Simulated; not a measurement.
**Mechanical response of BeS (F-43m)**

```
Be S
1.0
     0.00000    2.43422    2.43422
     2.43422    0.00000    2.43422
     2.43422    2.43422    0.00000
Be S
1 1
Direct
  0.00000 0.00000 0.00000
  0.75000 0.75000 0.75000
```

Computed, not measured; unless marked otherwise by r²SCAN, all-electron LAPW, scalar-relativistic. k mesh 10×10×10, strains of ±0.005, fixed occupations, basis error target 1 meV/atom. The cell was relaxed by PAW under this functional.

The cell is cubic and carries a residual pressure of 0.05 GPa at this level. Each strain component that symmetry leaves independent is applied at ±0.005, the ions relax wherever a strain frees them, and the stress (tension positive, GPa) is read. Shears are engineering strains, γ = 2ε.

```json
{"strain": "xx", "size": "-0.005", "σxx": "-0.8818", "σyy": "-0.3778", "σzz": "-0.3778", "σyz": "0.0000", "σxz": "0.0000", "σxy": "0.0000"}
{"strain": "xx", "size": "+0.005", "σxx": "0.7677", "σyy": "0.2607", "σzz": "0.2607", "σyz": "0.0000", "σxz": "0.0000", "σxy": "0.0000"}
{"strain": "yz", "size": "-0.005", "σxx": "-0.0523", "σyy": "-0.0550", "σzz": "-0.0550", "σyz": "-0.4372", "σxz": "0.0000", "σxy": "0.0000"}
{"strain": "yz", "size": "+0.005", "σxx": "-0.0523", "σyy": "-0.0550", "σzz": "-0.0550", "σyz": "0.4372", "σxz": "0.0000", "σxy": "0.0000"}
```

A central difference gives one constant, for example C11 ≈ (0.7677 − (-0.8818))/(0.01) = 164.9 GPa; the program then imposes the crystal's symmetry on the whole matrix.

What are the independent elastic constants?

C11 = 164.9, C12 = 63.9, C44 = 87.4 GPa.

Do they meet the Born conditions?

C11 − C12 = 101.1, C11 + 2C12 = 292.7 and C44 = 87.4 GPa must all be positive, so the crystal is elastically stable; that says nothing yet of its phonons.

What moduli does a random aggregate of grains have?

B = (C11 + 2C12)/3 = 97.6 GPa. G_V = (C11 − C12 + 3C44)/5 = 72.7 and G_R = 5(C11 − C12)C44/(4C44 + 3(C11 − C12)) = 67.7, so G_H = 70.2 GPa. Then E = 9BG/(3B + G) = 169.8 GPa, ν = (3B − 2G)/(6B + 2G) = 0.210 and B/G = 1.39, on the brittle side of Pugh's 1.75 (a rule of thumb, made for metals; it doesn't predict ductility here).

With the density of 2.364 g/cm³, how fast does sound travel, and what Debye temperature follows?

```
direction  slow (m/s)  middle (m/s)  fast (m/s)
    [100]        6081          6081        8353
    [110]        4624          6081        9240
    [111]        5156          5156        9517
```

The mean of v⁻³ over directions and branches gives v_m = 5983 m/s and θ_D = (ħ/k_B) v_m (6π²n)^(1/3) = 732 K, n being atoms per volume. Young's modulus spans 129 to 202 GPa over directions, and the universal anisotropy index is 0.37.

How far do the constants move if PAW replaces LAPW in the same cell?

```csv
constant,LAPW (GPa),PAW (GPa),difference
C11,164.9,164.8,-0.1
C12,63.9,63.9,0.0
C44,87.4,87.3,-0.1
```

How do the constants change if the ions are clamped to the homogeneous strain?

Clamped values, with the change against relaxed ions: C11 = 164.9 (+0.0), C12 = 63.9 (+0.0), C44 = 98.0 (+10.5) GPa.

What happens at 2 GPa (cell relaxed there)?

The volume falls to 0.9803 of its value, and C11 = 173.3, C12 = 70.9, C44 = 90.6 GPa (slopes of the stress), in this structure whether or not another phase takes over.

Known limits: constants at zero field, no piezoelectric stiffening; the frozen-core PAW files of the compared runs were fitted under PBE, their cores solved anew for this functional.

Time and hardware: 4 timed runs behind this (r2SCAN elastic-constant; inputs of 2 atoms) needed 67 s to 2.3 min of wall time each, on one thread of Arm Neoverse V2. Launch command: `dft run input.yaml --threads 1 --pin off --max-ram 2560MiB --backend cpu --events-out ev --progress --plain --runs-dir out`. The hosts were shared, so the times are rough. The program was a development build.
